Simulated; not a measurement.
input.yaml

```yaml
crystal:
  lattice:
    - [4.056, 0.0, 0.0]
    - [0.0, 4.056, 0.0]
    - [0.0, 0.0, 4.056]
  atoms:
    - { symbol: Li, position: [0.5, 0.0, 0.0] }
    - { symbol: Li, position: [0.0, 0.5, 0.0] }
    - { symbol: Li, position: [0.0, 0.0, 0.5] }
    - { symbol: Br, position: [0.5, 0.5, 0.5] }
    - { symbol: O, position: [0.0, 0.0, 0.0] }
basis:
  ecutwfc: 420
kpoints:
  mp_grid: { grid: [6, 6, 6] }
hamiltonian:
  xc: pbe
scf:
  occupations: { method: gaussian, width: 0.02 }
output:
  forces: true
  stress: true
  eigenvalues: true
  write_density: true
  write_potential: true
  elf: true
  volumetric_format: npy
relax:
  adjacent_minimum: "off"
  f_tol: 0.005
  max_steps: 80
  cell: { stress_tol: 0.05 }
```

Launched with
```bash
dft run input.yaml --threads 1 --pin off --max-ram 2560MiB --backend cpu --events-out ev --progress --plain --runs-dir out
```

All numbers below come from an electronic-structure code, DFT PBE, scalar-relativistic, plane waves, PAW.

Abridged output (iterations and final results):

```
SCF iter   1: F=—  HF=-3970.665761 eV  |F-HF|=—  |Δ(HF+E_count)|=         —  Δρ=9.94e-4  dr2=9.23e-4  ethr=1.77e-3  ⟨swp⟩=7.2  Hψ=1765  notcnv=0
SCF iter   2: F=—  HF=-3970.665698 eV  |F-HF|=—  |Δ(HF+E_count)|=   6.36e-5  Δρ=2.93e-4  dr2=3.55e-5  ethr=4.19e-6  ⟨swp⟩=2.0  Hψ=678  notcnv=0  defer=16
SCF iter   3: F=—  HF=-3970.665669 eV  |F-HF|=—  |Δ(HF+E_count)|=   2.89e-5  Δρ=1.67e-4  dr2=7.37e-6  ethr=1.61e-7  ⟨swp⟩=2.0  Hψ=463  notcnv=0  defer=16
SCF iter   4: F=—  HF=-3970.665695 eV  |F-HF|=—  |Δ(HF+E_count)|=   2.57e-5  Δρ=8.18e-5  dr2=3.27e-6  ethr=3.35e-8  ⟨swp⟩=2.0  Hψ=458  notcnv=0  defer=16
SCF iter   5: F=—  HF=-3970.665702 eV  |F-HF|=—  |Δ(HF+E_count)|=   7.29e-6  Δρ=3.54e-5  dr2=6.01e-7  ethr=1.49e-8  ⟨swp⟩=2.0  Hψ=419  notcnv=0  defer=16
SCF iter   6: F=-3970.665704 eV  HF=-3970.665703 eV  |F-HF|=6.61e-8  |Δ(HF+E_count)|=   1.67e-6  Δρ=7.75e-6  dr2=3.01e-8  ethr=4.55e-10  ⟨swp⟩=10.7  Hψ=2196  notcnv=0
SCF 1 converged in 6 iterations: F = -3970.665704 eV  dr2 = 3.01e-8
relax step   1: F+E_penalty+E_count = -3970.66570353 eV  Δ(F+E_penalty+E_count) = +0.000e0 eV  max|allowed force component| = 5.539e-29 eV/Å  Δτ_max = 0.0000 Å  P = -2.274 GPa  Ω = 66.726 Å³  (6 SCF iters, dr2 threshold 1.00e-7 eV, accepted)
Crystal: 5 atoms, lattice volume = 64.608 Å³
Basis set: ecut = 420 eV, 1237 PW (Γ), exchange–correlation on 60×60×60 points (8 copies of the dense FFT grid, shifted against one another)
Initial density: handed on by an earlier stage of this run
Initial wavefunctions: those handed on with the density
SCF iter   1: F=—  HF=-3970.692040 eV  |F-HF|=—  |Δ(HF+E_count)|=         —  Δρ=3.11e-3  dr2=9.70e-3  ethr=4.37e-5  ⟨swp⟩=1.7  Hψ=2125  notcnv=0
SCF iter   2: F=—  HF=-3970.689627 eV  |F-HF|=—  |Δ(HF+E_count)|=   2.41e-3  Δρ=1.82e-3  dr2=1.53e-3  ethr=4.37e-5  ⟨swp⟩=2.0  Hψ=555  notcnv=0
SCF iter   3: F=—  HF=-3970.689254 eV  |F-HF|=—  |Δ(HF+E_count)|=   3.74e-4  Δρ=5.07e-4  dr2=3.83e-4  ethr=6.96e-6  ⟨swp⟩=2.0  Hψ=517  notcnv=0
SCF iter   4: F=—  HF=-3970.689010 eV  |F-HF|=—  |Δ(HF+E_count)|=   2.44e-4  Δρ=1.73e-4  dr2=3.11e-5  ethr=1.74e-6  ⟨swp⟩=2.2  Hψ=396  notcnv=0
SCF iter   5: F=—  HF=-3970.689005 eV  |F-HF|=—  |Δ(HF+E_count)|=   4.40e-6  Δρ=3.12e-5  dr2=6.45e-7  ethr=1.41e-7  ⟨swp⟩=2.5  Hψ=462  notcnv=0
SCF iter   6: F=-3970.689006 eV  HF=-3970.689006 eV  |F-HF|=9.70e-9  |Δ(HF+E_count)|=   4.47e-7  Δρ=3.23e-6  dr2=6.25e-9  ethr=2.27e-9  ⟨swp⟩=10.5  Hψ=2349  notcnv=0
SCF 2 converged in 6 iterations: F = -3970.689006 eV  dr2 = 6.25e-9
relax step   2: F+E_penalty+E_count = -3970.68900592 eV  Δ(F+E_penalty+E_count) = -2.330e-2 eV  max|allowed force component| = 5.637e-31 eV/Å  Δτ_max = 0.0000 Å  P = -0.850 GPa  Ω = 64.608 Å³  energy of the carried Pulay correction = +2.412e-3 eV  (6 SCF iters, dr2 threshold 5.00e-7 eV, accepted)
Crystal: 5 atoms, lattice volume = 63.407 Å³
SCF iter   1: F=—  HF=-3970.694530 eV  |F-HF|=—  |Δ(HF+E_count)|=         —  Δρ=1.88e-3  dr2=3.43e-3  ethr=1.52e-5  ⟨swp⟩=1.1  Hψ=1977  notcnv=0
SCF iter   2: F=—  HF=-3970.693684 eV  |F-HF|=—  |Δ(HF+E_count)|=   8.46e-4  Δρ=1.08e-3  dr2=5.22e-4  ethr=1.52e-5  ⟨swp⟩=2.0  Hψ=571  notcnv=0
SCF iter   3: F=—  HF=-3970.693555 eV  |F-HF|=—  |Δ(HF+E_count)|=   1.29e-4  Δρ=3.02e-4  dr2=1.30e-4  ethr=2.37e-6  ⟨swp⟩=2.0  Hψ=460  notcnv=0
SCF iter   4: F=—  HF=-3970.693413 eV  |F-HF|=—  |Δ(HF+E_count)|=   1.42e-4  Δρ=9.89e-5  dr2=9.85e-6  ethr=5.89e-7  ⟨swp⟩=2.4  Hψ=415  notcnv=0
SCF iter   5: F=-3970.693412 eV  HF=-3970.693412 eV  |F-HF|=1.16e-7  |Δ(HF+E_count)|=   1.22e-6  Δρ=1.79e-5  dr2=2.00e-7  ethr=2.27e-9  ⟨swp⟩=8.6  Hψ=2439  notcnv=0
SCF 3 converged in 5 iterations: F = -3970.693412 eV  dr2 = 2.00e-7
relax step   3: F+E_penalty+E_count = -3970.69341211 eV  Δ(F+E_penalty+E_count) = -4.406e-3 eV  max|allowed force component| = 3.721e-30 eV/Å  Δτ_max = 0.0000 Å  P = +0.062 GPa  Ω = 63.407 Å³  energy of the carried Pulay correction = +3.815e-3 eV  (5 SCF iters, dr2 threshold 5.00e-7 eV, accepted)
Crystal: 5 atoms, lattice volume = 63.488 Å³
SCF iter   1: F=—  HF=-3970.693434 eV  |F-HF|=—  |Δ(HF+E_count)|=         —  Δρ=1.45e-4  dr2=1.79e-5  ethr=8.50e-8  ⟨swp⟩=2.0  Hψ=1821  notcnv=0
SCF iter   2: F=—  HF=-3970.693337 eV  |F-HF|=—  |Δ(HF+E_count)|=   9.65e-5  Δρ=8.41e-5  dr2=2.89e-6  ethr=8.12e-8  ⟨swp⟩=2.0  Hψ=480  notcnv=0
SCF iter   3: F=—  HF=-3970.693332 eV  |F-HF|=—  |Δ(HF+E_count)|=   4.89e-6  Δρ=2.06e-5  dr2=4.75e-7  ethr=1.31e-8  ⟨swp⟩=2.0  Hψ=440  notcnv=0
SCF iter   4: F=—  HF=-3970.693332 eV  |F-HF|=—  |Δ(HF+E_count)|=   2.28e-7  Δρ=4.47e-6  dr2=2.14e-8  ethr=2.16e-9  ⟨swp⟩=2.3  Hψ=432  notcnv=0
SCF iter   5: F=-3970.693332 eV  HF=-3970.693332 eV  |F-HF|=7.82e-11  |Δ(HF+E_count)|=   4.42e-9  Δρ=1.21e-6  dr2=7.85e-10  ethr=4.43e-11  ⟨swp⟩=7.8  Hψ=1574  notcnv=0
SCF 4 converged in 5 iterations: F = -3970.693332 eV  dr2 = 7.85e-10
relax step   4: F+E_penalty+E_count = -3970.69333213 eV  Δ(F+E_penalty+E_count) = +7.998e-5 eV  max|allowed force component| = 3.432e-30 eV/Å  Δτ_max = 0.0000 Å  P = -0.002 GPa  Ω = 63.488 Å³  energy of the carried Pulay correction = +3.719e-3 eV  (5 SCF iters, dr2 threshold 9.75e-9 eV, accepted)
Basis set: ecut = 420 eV, 1237 PW (Γ), exchange–correlation on 54×54×54 points (8 copies of the dense FFT grid, shifted against one another)
Initial wavefunctions: pseudopotential atomic-orbital guess (no wavefunctions were taken with the density)
SCF iter   1: F=—  HF=-3970.690529 eV  |F-HF|=—  |Δ(HF+E_count)|=         —  Δρ=2.14e-4  dr2=4.76e-6  ethr=8.26e-7  ⟨swp⟩=3.1  Hψ=2595  notcnv=0
SCF iter   2: F=—  HF=-3970.690337 eV  |F-HF|=—  |Δ(HF+E_count)|=   1.93e-4  Δρ=1.06e-4  dr2=2.51e-6  ethr=2.16e-8  ⟨swp⟩=2.0  Hψ=540  notcnv=0
SCF iter   3: F=—  HF=-3970.690338 eV  |F-HF|=—  |Δ(HF+E_count)|=   1.03e-6  Δρ=5.47e-5  dr2=2.46e-7  ethr=1.14e-8  ⟨swp⟩=2.0  Hψ=410  notcnv=0
SCF iter   4: F=—  HF=-3970.690338 eV  |F-HF|=—  |Δ(HF+E_count)|=   7.14e-7  Δρ=5.58e-6  dr2=7.74e-9  ethr=1.12e-9  ⟨swp⟩=2.0  Hψ=480  notcnv=0
SCF iter   5: F=—  HF=-3970.690338 eV  |F-HF|=—  |Δ(HF+E_count)|=   6.45e-9  Δρ=1.17e-6  dr2=3.89e-10  ethr=3.52e-11  ⟨swp⟩=2.1  Hψ=480  notcnv=0
SCF iter   6: F=-3970.690338 eV  HF=-3970.690338 eV  |F-HF|=3.18e-12  |Δ(HF+E_count)|=  5.88e-10  Δρ=1.41e-7  dr2=7.44e-12  ethr=1.00e-12  ⟨swp⟩=6.8  Hψ=1440  notcnv=0
SCF 5 converged in 6 iterations: F = -3970.690338 eV  dr2 = 7.44e-12
Crystal: 5 atoms, lattice volume = 63.385 Å³
SCF iter   1: F=—  HF=-3970.690695 eV  |F-HF|=—  |Δ(HF+E_count)|=         —  Δρ=1.57e-4  dr2=2.48e-5  ethr=1.19e-7  ⟨swp⟩=2.0  Hψ=1825  notcnv=0
SCF iter   2: F=—  HF=-3970.690490 eV  |F-HF|=—  |Δ(HF+E_count)|=   2.05e-4  Δρ=7.95e-5  dr2=2.96e-6  ethr=1.13e-7  ⟨swp⟩=2.2  Hψ=540  notcnv=0
SCF iter   3: F=—  HF=-3970.690488 eV  |F-HF|=—  |Δ(HF+E_count)|=   1.99e-6  Δρ=2.45e-5  dr2=8.72e-7  ethr=1.34e-8  ⟨swp⟩=2.0  Hψ=445  notcnv=0
SCF iter   4: F=—  HF=-3970.690488 eV  |F-HF|=—  |Δ(HF+E_count)|=   2.69e-7  Δρ=1.17e-5  dr2=1.30e-7  ethr=3.96e-9  ⟨swp⟩=1.4  Hψ=328  notcnv=0
SCF iter   5: F=-3970.690488 eV  HF=-3970.690488 eV  |F-HF|=2.81e-10  |Δ(HF+E_count)|=   3.43e-8  Δρ=2.70e-6  dr2=4.43e-9  ethr=7.62e-11  ⟨swp⟩=6.3  Hψ=1870  notcnv=0
SCF 6 converged in 5 iterations: F = -3970.690488 eV  dr2 = 4.43e-9
relax step   6: F+E_penalty+E_count = -3970.69048789 eV  Δ(F+E_penalty+E_count) = -1.496e-4 eV  max|allowed force component| = 1.615e-30 eV/Å  Δτ_max = 0.0000 Å  P = -0.001 GPa  Ω = 63.385 Å³  energy of the carried Pulay correction = +1.231e-4 eV  (5 SCF iters, dr2 threshold 1.68e-8 eV, accepted)
SCF iter   1: F=—  HF=-3970.690688 eV  |F-HF|=—  |Δ(HF+E_count)|=         —  Δρ=1.81e-5  dr2=1.14e-7  ethr=8.43e-7  ⟨swp⟩=3.1  Hψ=2597  notcnv=0
SCF iter   2: F=—  HF=-3970.690488 eV  |F-HF|=—  |Δ(HF+E_count)|=   2.00e-4  Δρ=1.68e-5  dr2=1.37e-7  ethr=5.18e-10  ⟨swp⟩=3.3  Hψ=756  notcnv=0
SCF iter   3: F=—  HF=-3970.690488 eV  |F-HF|=—  |Δ(HF+E_count)|=   2.42e-8  Δρ=5.96e-6  dr2=1.43e-8  ethr=5.18e-10  ⟨swp⟩=2.0  Hψ=384  notcnv=0
SCF iter   4: F=—  HF=-3970.690488 eV  |F-HF|=—  |Δ(HF+E_count)|=   1.30e-9  Δρ=3.16e-6  dr2=3.54e-9  ethr=6.52e-11  ⟨swp⟩=1.9  Hψ=364  notcnv=0
SCF iter   5: F=-3970.690488 eV  HF=-3970.690488 eV  |F-HF|=8.64e-12  |Δ(HF+E_count)|=   2.40e-9  Δρ=2.87e-7  dr2=3.29e-11  ethr=1.00e-12  ⟨swp⟩=5.3  Hψ=1726  notcnv=0
SCF 7 converged in 5 iterations: F = -3970.690488 eV  dr2 = 3.29e-11
SCF converged after 5 iterations
Free energy (F): -3970.690488 eV
Harris-Foulkes:  -3970.690488 eV  (|F-HF|=8.64e-12)
Internal energy: -3970.690488 eV  (E = F + TS)
E sigma→0 (E₀):  -3970.690488 eV
Fermi energy:    5.842001 eV
--- Per-component energies (eV) ---
  E_band       = -264.209913
  E_kinetic    = 377.446529
  E_local      = -912.704400  (includes V_loc(G=0)·N_el)
  E_nonlocal   = 19.043085
  E_hartree    = 290.205250
  E_xc         = -373.522515
  E_vxc        = -243.194513  (∫ρ·V_xc dr)
  E_paw        = -2467.643599  (= ΣΔE_a)
  E_vpaw       = -85.213715  (= ΣTr[D̂ρ^β])
  E_aug_tail   = 0.002500  (compensation charges beyond the density's cutoff)
  E_ewald      = -903.517339
  E_smearing   =  0.000000  (= −TS)
--- Forces (eV/Å), atoms counted from 1 ---
  atom   1  Li     0.00000000     0.00000000     0.00000000
  atom   2  Li     0.00000000     0.00000000     0.00000000
  atom   3  Li     0.00000000     0.00000000     0.00000000
  atom   4  Br     0.00000000     0.00000000     0.00000000
  atom   5  O      0.00000000     0.00000000     0.00000000
--- Stress (GPa, compression-positive) ---
       -0.002295       0.000000       0.000000
        0.000000      -0.002295       0.000000
        0.000000       0.000000      -0.002295
  P = ⅓ Tr σ = -0.0023 GPa (-0.023 kbar)
--- Band table (eV; the first three rows and the last of 20) ---
  k-point 0: bands = ["-40.1889", "-40.1372", "-40.1372", "-11.5400", "-10.6499", "0.7286", "0.7286", "0.7286", "3.2371", "3.2371", "3.2371", "8.0408", "9.8079", "9.8079", "15.0445", "15.0445"]
  k-point 1: bands = ["-40.1858", "-40.1401", "-40.1371", "-11.4880", "-10.7013", "0.5621", "0.8640", "0.8640", "2.9844", "3.1090", "3.1090", "8.5175", "9.6887", "10.5647", "13.3442", "13.3442"]
  k-point 2: bands = ["-40.1777", "-40.1477", "-40.1370", "-11.3573", "-10.8298", "0.2065", "1.2134", "1.2134", "2.6856", "2.7661", "2.7661", "9.2849", "9.4711", "12.2110", "12.2110", "12.4113"]
  k-point 19: bands = ["-40.1532", "-40.1532", "-40.1532", "-11.3595", "-10.6231", "0.0005", "0.0005", "0.0005", "2.7874", "2.7874", "2.7874", "11.6175", "11.6175", "11.6175", "12.8548", "12.8548"]
--- Relaxed structure (5 steps of the walk, 5 accepted, 2 SCFs on fresh bases) ---
  F+E_penalty+E_count = -3970.69048790 eV   max|allowed force component| = 2.086e-30 eV/Å   (the final SCF, on the basis selected at the relaxed cell)
  cell:  # Å, volume = 63.3854 Å³
    - [3.98715506, 0.0, 0.0]
    - [0.0, 3.98715506, 0.0]
    - [0.0, 0.0, 3.98715506]
  atoms:
    - { symbol: Li, position: [0.5, 0.0, 0.0] }
    - { symbol: Li, position: [0.0, 0.5, 0.0] }
    - { symbol: Li, position: [0.0, 0.0, 0.5] }
    - { symbol: Br, position: [0.5, 0.5, 0.5] }
    - { symbol: O, position: [0.0, 0.0, 0.0] }
```

The relaxation met its thresholds.

Time: 28 s on 1 thread of Intel(R) Xeon(R) Processor @ 2.50GHz (Skylake/Cascade Lake) (shared host), peak memory 0.36 GiB.